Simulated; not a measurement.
# VPO5: which input changes reach the field gradients?

Cell: a COD entry, taken as it stands.

Space group Pnma (No. 62); a = 7.7700, b = 6.1430, c = 6.9650 Å.

```
site  Wyckoff  site symmetry       x       y       z
   V       4c            .m.  0.1735  0.2500  0.2307
   P       4c            .m.  0.8831  0.2500  0.8783
  O9       4c            .m.  0.3594  0.2500  0.1442
 O13       4c            .m.  0.7235  0.2500  0.0091
 O17       8d              1  0.1228  0.5494  0.2511
 O25       4c            .m.  0.0469  0.2500  0.9970
```

One atom of each set is listed.

Reference run. The numbers come from a DFT calculation (PBE, plane waves and PAW, scalar-relativistic, 420 eV cutoff, Γ-centred 3×4×3 k-points, Fermi–Dirac smearing 0.02 eV).

It gives V_zz (10²¹ V/m²) O25 9.76 (η 0.02), V 1.27 (η 0.52), P 1.20 (η 0.72), among others. Each of these runs changes the input as listed (caps on SCF iterations aside):

A. scf.eigensolver.kind: not typed → davidson; scf.algorithm: not typed → direct_min
B. hamiltonian.hubbard: not typed → {sites: [{species: V, l: d, u_eff: 2.0}], double_counting: fll}; scf.occupations.width: 0.02 → not typed; scf.occupations.method: fermi_dirac → tetrahedron_uncorrected; crystal.symmetry: not typed → {detect: false}

Question: Which of these changes matter for the gradients?

Answer: 

```csv
run,O25 V_zz (η),V V_zz (η),P V_zz (η),"largest change of a gradient tensor, all atoms",note
A,9.76 (0.02),1.27 (0.52),1.20 (0.72),0.00,converged
B,9.89 (0.06),1.19 (0.85),1.20 (0.74),0.57,converged
```

Run B moves them most, on O9 (V_zz from -1.76 to -1.20); against its own size the tensor moves most on V among sites above 0.3 (by 0.49, V_zz from 1.27 to 1.19).

Run B changes hamiltonian.hubbard, scf.occupations together, so the table can't tell their shares apart.

On the reference run: The calculated pressure of 7 GPa (PBE) comes partly from the unrelaxed atoms: it is 3.2 GPa once they are relaxed in the same cell. The largest force is 0.9 eV/Å, so the atoms aren't at the calculated equilibrium and relaxing them would move these values.

Timing: 4 timed runs behind this (inputs of 28 atoms) took 67 s to 4.1 min of wall time each, on one thread of Arm Neoverse V2. Launch command: `dft run input.yaml --threads 1 --pin off --max-ram 3072MiB --backend cpu --events-out ev --progress --plain --runs-dir out`. The hosts were shared, so the times are rough. The program was a development build.
